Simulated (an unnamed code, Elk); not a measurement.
**unnamed-code LAPW against Elk on ZnS**

```yaml
crystal:
  lattice:
    - [0.00000, 2.70465, 2.70465]
    - [2.70465, 0.00000, 2.70465]
    - [2.70465, 2.70465, 0.00000]
  atoms:
    - { symbol: Zn, position: [0.00000, 0.00000, 0.00000] }
    - { symbol: S, position: [0.75000, 0.75000, 0.75000] }
```

Atom numbers follow the list: Zn1, S2.

The cell is COD entry 9000107, as deposited and not checked against the literature; nothing was relaxed.

Methods: DFT, PBE, all-electron LAPW, scalar-relativistic (unnamed code); DFT, PBE, all-electron APW+lo, Dirac cores, scalar-relativistic bands (Elk 11.2.3 with local patches).

For LAPW: a Γ-centred 8×8×8 k mesh, Fermi–Dirac smearing of 0.01 eV, basis error target 0.25 meV/atom, no spin polarisation. Elk uses a Γ-centred 9×9×9 k mesh, Fermi–Dirac smearing of 0.0272 eV, R·Kmax = 8 on the mean sphere radius, lmax = 10; local orbitals for empty d or f shells were added to the species files.

Levels are in eV from the valence-band top of each run, named by the unnamed code's filling and matched by band index.

Q: Give the gap or its absence and band levels at some symmetry points as each program finds them.

A: Gap: 2.10 eV, direct at Γ.
```csv
quantity,unnamed code,Elk,difference
band gap (eV),2.100,2.092,-0.008
"third level below zero at K (-0.375, 0.000, 0.375)",-4.602,-4.608,-0.006
"highest filled level at K (-0.375, 0.000, 0.375)",-1.795,-1.796,-0.001
"lowest empty level at K (-0.375, 0.000, 0.375)",4.128,4.128,0.000
"third level below zero at X (-0.500, -0.500, 0.000)",-4.544,-4.547,-0.003
"highest filled level at X (-0.500, -0.500, 0.000)",-2.207,-2.209,-0.002
"lowest empty level at X (-0.500, -0.500, 0.000)",3.411,3.413,+0.002
```

Q: How closely do the listed levels (all under 8 eV) agree, and where least?

A: On average within 3 meV; the largest difference is 6 meV, for the third level below zero at K (-0.375, 0.000, 0.375). Mesh, smearing or basis can differ between the runs, so the differences give a measure of numerical error and don't rank the programs.

Wall times with 2 atoms in the input: unnamed code, 17 s on one thread (processor not recorded). The times give a sense of scale. Some hosts were shared, so the times are rough. The unnamed code was a development build.
